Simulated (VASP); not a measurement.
Results of a calculation; reference values are marked as such.
# Can a plain input be trusted? Deformation potentials, 7 materials

Plain means here: quick settings. The error is the difference from a run with the tightest settings of the same material. Wanted: gap against ln V within 0.1 eV. Functional: PBE.

| Material | Gap against ln V: error (eV) | Worst error over its tolerance |
|---|---|---|
| KBr (Fm-3m) | 0.27 | 2.7 |
| ZnO (P6_3mc) | 0.36 | 3.6 |
| InP (F-43m) | 0.15 | 1.5 |
| MgS (Fm-3m) | 5.07 | 51 |
| KCl (Fm-3m) | 0.30 | 3 |
| MgO (Fm-3m) | 2.15 | 22 |
| CdSe (P6_3mc) | 0.01 | 0.15 |

6 of the 7 plain inputs miss the tolerance; the largest miss is MgS (Fm-3m), at 51 times it.

Cost: 7 timed runs behind this (PBE relaxation) took 3.9 to 30 min of wall time each (median 7.9 min), on 4 to 8 MPI ranks of various AMD EPYC and Intel Xeon processors. Shared hosts.
